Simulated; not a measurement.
# CeIn3 (Pm-3m): a series of runs

Runs on CeIn3. Level: LDA. Tasks: phonons, elastic constants.

All numbers are computed with an electronic-structure code; they aren't measurements. Logs are shortened: lines on timing, memory, paths and dates and some standing lists are left out, and cuts for length are marked.

**1. The crystal as given**

The structure is cubic, space group Pm-3m (No. 221). The conventional cell has a = 4.691 Å, b = 4.691 Å, c = 4.691 Å, α = 90.00°, β = 90.00°, γ = 90.00°. Ce (site symmetry m-3m) is surrounded by 12 In at 3.32 Å. In (site symmetry 4/mmm) is surrounded by 4 Ce at 3.32 Å and 8 In at 3.32 Å.

**2. Phonons, LDA, collinear spin, ferromagnetic start**

input.yaml

```yaml
crystal:
  lattice:
    - [4.69074, 0.0, 0.0]
    - [0.0, 4.69074, 0.0]
    - [0.0, 0.0, 4.69074]
  atoms:
    - { symbol: Ce, position: [0.0, 0.0, 0.0], spin: 1.0 }
    - { symbol: In, position: [0.5, 0.5, 0.0] }
    - { symbol: In, position: [0.5, 0.0, 0.5] }
    - { symbol: In, position: [0.0, 0.5, 0.5] }
hamiltonian:
  xc: lda
  pseudopotentials: { kind: paw }
magnetization:
  spin_polarized: true
kpoints:
  mp_grid: { grid: [5, 5, 5] }
scf:
  occupations: { method: fermi_dirac, width: 0.05 }
phonons:
  method: dfpt
```

Potentials or basis: built-in PAW.

On the command line:

```
dft run input.yaml --threads 2 --pin off --max-ram 5632MiB --backend cpu --events-out ev --progress --plain --runs-dir out
```

The program printed:

```text
Warning: RAYON_NUM_THREADS=2 ignored (pool sized by the plan → 2); use --threads N
band count auto-derived: 36 (N_el = 51.0; filled up to band 26; 32 by the electrons, moments and atoms)
zone centre: on kpoints.mp_grid the ground state, and the responses unless they are solved on pairs of k-points, stand on 27 of the mesh's 125 k-points, reduced under 8 symmetry operations, with k and −k counted as one. Each operation leaves every solved displacement unchanged or reverses it
Engine: dft, x86_64-unknown-linux-gnu
Pseudopotentials: kind: paw
Pseudopotential: Ce, paw, valence charge 12, recommended cutoff 420 eV (normal), Ce.paw
Pseudopotential: In, paw, valence charge 13, recommended cutoff 420 eV (normal), In.paw
Functional definition: SPW92
  exchange = slater_x
  correlation = pw_c
Crystal: 4 atoms, lattice volume = 103.211 Å³
Basis set: ecut = 420 eV, 2007 PW (Γ), exchange–correlation on 64×64×64 points (8 copies of the dense FFT grid, shifted against one another)
Bands: 36, of which v1, the nominal top of the filled ones, is band 26 counted from 1 (25 counted from 0)
Symmetry: 48 space group operations
Space group: Pm-3m (ITA 221), of the structure as read, at distance tolerance 4.7e-5 Å
Magnetic group: BNS 221.92 (UNI 1594), of the structure as read, at distance tolerance 4.7e-5 Å
k-points: 10 of 125
Non-local potential: Ce, projectors of the file, l = 0: 3, l = 1: 2, l = 2: 2, l = 3: 3
Non-local potential: In, projectors of the file, l = 0: 2, l = 1: 2, l = 2: 2, l = 3: 2
PAW form: soft (Blöchl's): semilocal exchange-correlation on the pseudo side does not see the compensation charge
PAW frozen core: Ce, regenerated for the run's functional, and the local potential with it (the file was generated under x = pbe(κ = 0.804, μ = 0.2195149727645171), c = pbe(β = 0.06672455060314922))
PAW frozen core: In, regenerated for the run's functional, and the local potential with it (the file was generated under x = pbe(κ = 0.804, μ = 0.2195149727645171), c = pbe(β = 0.06672455060314922))
PAW one-centre angular grid: Ce, 590 points (default); XC on 64 Gauss nodes
PAW one-centre angular grid: In, 590 points (default); XC on 64 Gauss nodes
Initial density: superposition of atomic densities (chi_scale 0.1, normalization cell, long waves kept (reshape's long-wave potential 0.00 eV rms))
Starting moments: Σ|m| = 1 μB on 1 of 4 sites
Initial wavefunctions: pseudopotential atomic-orbital guess
Functional: x = slater, c = lda
SCF 1 converged in 11 iterations: F = -22770.815700 eV  dr2 = 2.40e-9
a single point of the input's cell can leave the moments in the input for a lower state (scf.lower_state_search): this run first made a single point of its cell. This run's own SCFs start from the density of the state that the single point found, with the moments in the input. The single point stayed on the moments in the input.
k-points: 27 of 125 (irreducible under 8 space group operations)
Initial density: read from a saved state, or passed on in memory by an earlier SCF of this step, an earlier step, the calling program or the single point that the run made first
Stability of the state it starts from, as read at its close in the collinear treatment: not read negative (Ritz values of 1 − χ₀K, real part plus size of imaginary part, from 0.85 to 1.1, by its mixing steps under the symmetry group of the SCF that read it); its run was given moments
Starting moments: Σ|m| = 1 μB on 1 of 4 sites; this step starts from the density that it was given
iter 1 solved again at ethr=2.00e-8 eV; its pass at ethr=3.10e-3 eV (dr2=1.02e-5 eV) is discarded
SCF iter   1: F=—  HF=-22770.815704 eV  |F-HF|=—  |Δ(HF+E_count)|=         —  Δρ=2.89e-7 (↑2.17e-7 ↓2.89e-7)  dr2=1.69e-10  dr2_m=1.16e-11  M=0.513 μB ∫|m|=0.581 μB  β_m=0.65  ethr=2.00e-8  ⟨swp⟩=3.7  Hψ=13525  notcnv=0
eigensolver tolerance schedule: the retry pair's looser diagonalisation over-reported the residual by 60490.83 of it (diagonalisation noise at 0.64 of the residual, at the tolerance the schedule requests for it); recorded, not acted on — ethr = c·dr2/N_el stays at c = 1.0e-1
preconditioner: auto → Kerker (q_TF=auto, 2.426 Å⁻¹)  [metal: Δε(μ)=0.015 eV  Ē_g=12.697 eV  σ=0.050 eV  W_gap=0.08  n_scr=26 (ndim 8)  ℏωp=25.6 eV  f_vac=0.001  D(μ)=6.89/eV (n_scr^D=80)]
spin=Collinear: Kerker preconditioning applied to the charge; magnetization (m = ρ↑ − ρ↓) channel mixes plain (no charge-response kernel on spin).
SCF iter   2: F=—  HF=-22770.815700 eV  |F-HF|=—  |Δ(HF+E_count)|=   3.86e-6  Δρ=1.83e-7 (↑1.83e-7 ↓1.22e-7)  dr2=9.40e-11  dr2_m=1.83e-12  M=0.513 μB ∫|m|=0.581 μB  β_m=0.56  ethr=1.00e-12  ⟨swp⟩=3.2  Hψ=5040  notcnv=0
SCF iter   3: F=—  HF=-22770.815700 eV  |F-HF|=—  |Δ(HF+E_count)|=  1.46e-11  Δρ=7.59e-8 (↑7.34e-8 ↓7.59e-8)  dr2=2.38e-11  dr2_m=7.27e-14  M=0.513 μB ∫|m|=0.581 μB  β_m=0.73  ethr=1.00e-12  ⟨swp⟩=1.3  Hψ=1968  notcnv=0
SCF iter   4: F=—  HF=-22770.815700 eV  |F-HF|=—  |Δ(HF+E_count)|=  7.28e-12  Δρ=4.56e-8 (↑4.56e-8 ↓2.24e-8)  dr2=4.47e-12  dr2_m=3.97e-13  M=0.513 μB ∫|m|=0.581 μB  β_m=0.86  ethr=1.00e-12  ⟨swp⟩=1.0  Hψ=1944  notcnv=0
SCF iter   5: F=—  HF=-22770.815700 eV  |F-HF|=—  |Δ(HF+E_count)|=    0.00e0  Δρ=2.56e-8 (↑2.56e-8 ↓7.80e-9)  dr2=1.45e-12  dr2_m=1.13e-13  M=0.513 μB ∫|m|=0.581 μB  β_m=0.93  ethr=1.00e-12  ⟨swp⟩=1.0  Hψ=1944  notcnv=0
SCF iter   6: F=-22770.815700 eV  HF=-22770.815700 eV  |F-HF|=0.00e0  |Δ(HF+E_count)|=  7.28e-12  Δρ=2.92e-8 (↑2.92e-8 ↓8.71e-9)  dr2=2.16e-12  dr2_m=1.03e-13  M=0.513 μB ∫|m|=0.581 μB  ethr=1.00e-12  ⟨swp⟩=3.8  Hψ=7331  notcnv=0
SCF 2 converged in 6 iterations: F = -22770.815700 eV  dr2 = 2.16e-12
DFPT response loops at Γ: preconditioner auto → Kerker (q_TF=auto, 2.426 Å⁻¹) (partly filled bands, converged f_vac=0.001); β = 1.00, the filter's whole step (`scf.mixing.beta` (0.30) is not read by the response loops under this deck's `scf.mixing.preconditioner`; to damp them name `kerker` or `kerker_dos`, under which they read `scf.mixing.beta`, and type it under 1.00, their step now; both keys bind the ground state too); Broyden in place of MSR1
SCF converged after 6 iterations
Magnetization: 0.5131 μB (25.7566 up, 25.2434 down)
Absolute magnetization: 0.5802 μB (∫|ρ↑−ρ↓|, with the PAW one-centre terms)
Spin contamination: 0.0143 ħ² per cell (⟨S²⟩ above its minimum at these occupations)
Per-site moments (μB) at R_I (Å): [(0.5230432969739545, 1.3682023008979816), (-0.0065075668051508585, 1.3682023008979816), (-0.006507566805150697, 1.3682023008979816), (-0.006507566805150545, 1.3682023008979816)]
Free energy (F): -22770.815700 eV
Harris-Foulkes:  -22770.815700 eV  (|F-HF|=0.00e0)
Internal energy: -22770.757085 eV  (E = F + TS)
E sigma→0 (E₀):  -22770.786392 eV
Entropy (-TS):   -0.058615 eV (-14.654 meV/atom)
Fermi energy:    11.464665 eV
--- Per-component energies (eV) ---
  E_band       = -47.726096
  E_kinetic    = 1101.201131
  E_local      = -3517.387649  (includes V_loc(G=0)·N_el)
  E_nonlocal   = 1068.906495
  E_hartree    = 1361.545613
  E_xc         = -864.399277
  E_vxc        = -553.138499  (∫ρ·V_xc dr)
  E_paw        = -17343.305585  (= ΣΔE_a)
  E_vpaw       = -870.398860  (= ΣTr[D̂ρ^β])
  E_aug_tail   = 0.000075  (compensation charges beyond the density's cutoff)
  E_ewald      = -4578.606847
  E_core_change = 1.288959  (= ΣΔE_core)
  E_smearing   = -0.058615  (= −TS)
  E_closure    = 0.000000  (closes the sum)
  Σ components = -22770.815700   (vs F -22770.815700, Δ=0.00e0)
--- Band table (eV; the first three rows and the last of 54) ---
  k-point 0 ↑: bands = ["-23.1542", "-5.9167", "-5.9167", "-5.9167", "-2.8653", "-2.8653", "-2.8653", "-2.8561", "-2.6962", "-2.6962", "-2.5788", "-2.5788", "-2.5788", "-2.4861", "-2.4861", "-2.3449", "-2.3229", "-2.3229", "-2.3229", "2.8959", "8.5996", "8.5996", "10.4264", "10.4264", "10.4264", "11.5037", "11.5037", "11.5037", "11.7675", "12.0240", "12.0240", "12.0240", "13.7540", "13.7540", "13.7540", "15.1722"]
  k-point 1 ↑: bands = ["-23.1529", "-5.9732", "-5.9277", "-5.9277", "-2.8549", "-2.8152", "-2.8140", "-2.8140", "-2.6796", "-2.6641", "-2.5892", "-2.5576", "-2.5576", "-2.5094", "-2.4855", "-2.3759", "-2.3759", "-2.3697", "-2.3228", "3.2384", "7.4562", "8.8205", "10.3800", "10.3800", "11.1015", "11.4037", "11.4962", "11.4962", "11.7651", "11.9073", "11.9073", "12.1309", "13.2973", "13.5615", "13.5615", "13.7763"]
  k-point 2 ↑: bands = ["-23.1508", "-6.0612", "-5.9453", "-5.9453", "-2.8360", "-2.7239", "-2.6822", "-2.6822", "-2.6528", "-2.6079", "-2.5922", "-2.5747", "-2.5356", "-2.5356", "-2.4981", "-2.4981", "-2.4881", "-2.4262", "-2.3228", "4.1821", "5.7528", "9.4318", "10.2220", "10.2220", "10.7991", "11.5024", "11.5024", "11.6126", "11.7612", "11.7800", "11.7800", "12.2121", "13.0599", "13.8024", "13.8024", "13.8133"]
  k-point 26 ↓: bands = ["-22.9090", "-5.8332", "-5.8153", "-5.8153", "-2.7632", "-2.7313", "-2.7313", "-2.7117", "-2.6883", "-2.6883", "-2.6588", "-2.5639", "-2.5421", "-2.5421", "-2.5267", "-2.5267", "-2.3837", "-2.3837", "-2.3508", "5.9134", "6.7715", "6.7715", "8.9486", "10.0938", "10.2889", "10.2889", "12.0242", "12.0242", "12.0269", "12.0392", "12.0533", "12.0533", "12.1674", "14.9216", "14.9216", "15.5638"]
--- Phonons (Γ-DFPT): 3 representative perturbations + reference, on 27 of 125 k-points (Σ response iterations 9) ---
  k mesh reduced under 8 symmetry operations, with k and −k counted as one. Each operation leaves every solved displacement unchanged or reverses it
  ASR residual: 1.949e-3 → 0.000e0 eV/Å²; symmetrization residual: 4.018e-5 eV/Å²
  ASR residual per site (eV/Å²): 1.95e-3 1.23e-4 1.23e-4 1.23e-4
  Γ frequencies (cm⁻¹): 0.00 0.00 0.00 73.49 73.49 73.49 84.29 84.29 84.29 134.82 134.82 134.82
  non-analytic LO–TO correction: not included (Born effective charges unavailable; polar crystals: no LO–TO splitting at Γ)
```

It took 30 s on 2 threads of Intel Xeon Platinum 8488C (Sapphire Rapids), shared host; peak memory 0.94 GiB.

Results:

```
Free energy            : -22770.8157 eV
Band gap on the k mesh : none (metal or under the smearing width)
Net moment             : 0.51 μB per cell
Absolute moment        : 0.58 μB per cell
Site moments           : Ce +0.52; In -0.01 μB
```

Levels at points of the mesh, in eV from the Fermi level:
Spin up:
| k point | band 23 | band 24 | band 25 | band 26 | band 27 | band 28 |
| --- | --- | --- | --- | --- | --- | --- |
| (0.00, 0.00, 0.00) | -1.04 | -1.04 | -1.04 | 0.04 | 0.04 | 0.04 |
Spin down:
```csv
k point,band 21,band 22,band 23,band 24,band 25,band 26,band 27,band 28,band 29,band 30
"(0.00, 0.00, 0.00)",-2.85,-2.85,-1.01,-1.01,-1.01,0.38,0.38,0.38,0.57,0.82
```

Caveat: the magnetic or orbital state may not be the lowest; this version of the program is known to err on some quantities of such runs, which are left out of the summary and shouldn't be taken from the log; spin-orbit coupling is left out, which moves the levels of the heavy elements; without U or exact exchange the f levels are misplaced, which can close gaps and shift moments and volumes; the PAW data sets come from PBE, with cores solved anew for the run's functional, which leaves a small shift of forces and pressure.

**3. Elastic constants, LDA, collinear spin, ferromagnetic start**

Changes to input.yaml since step 2:

```diff
@@ -19,3 +19,7 @@
   occupations: { method: fermi_dirac, width: 0.05 }
-phonons:
-  method: dfpt
+output:
+  forces: true
+  stress: true
+elastic:
+  mode: relaxed_ion
+  stencil: two_point
```

Potentials or basis: built-in PAW.

On the command line:

```
dft run input.yaml --threads 2 --pin off --max-ram 5632MiB --backend cpu --events-out ev --progress --plain --runs-dir out
```

Wall time 19 s (2 threads of Intel Xeon Platinum 8488C (Sapphire Rapids), shared host); peak memory 0.55 GiB.

Results (log left out):

* Free energy: -22770.8157 eV
* Pressure: -4.6 GPa
* Band gap on the k mesh: none (metal or under the smearing width)
* Net moment: 0.51 μB per cell
* Absolute moment: 0.58 μB per cell
* Site moments: Ce +0.52; In -0.01 μB

Levels at points of the mesh, in eV from the Fermi level:
Spin up:
```csv
k point,band 21,band 22,band 23,band 24,band 25,band 26,band 27,band 28,band 29,band 30
"(0.00, 0.00, 0.00)",-2.87,-2.87,-1.04,-1.04,-1.04,0.04,0.04,0.04,0.30,0.56
```
Spin down:
```csv
k point,band 22,band 23,band 24,band 25,band 26,band 27,band 28,band 29
"(0.00, 0.00, 0.00)",-2.85,-1.01,-1.01,-1.01,0.38,0.38,0.38,0.57
```

Caveat: the cell is more than 3 GPa from zero pressure, which shifts response properties; the magnetic or orbital state may not be the lowest; this version of the program is known to err on some quantities of such runs, which are left out of the summary and shouldn't be taken from the log; spin-orbit coupling is left out, which moves the levels of the heavy elements; without U or exact exchange the f levels are misplaced, which can close gaps and shift moments and volumes; the PAW data sets come from PBE, with cores solved anew for the run's functional, which leaves a small shift of forces and pressure.
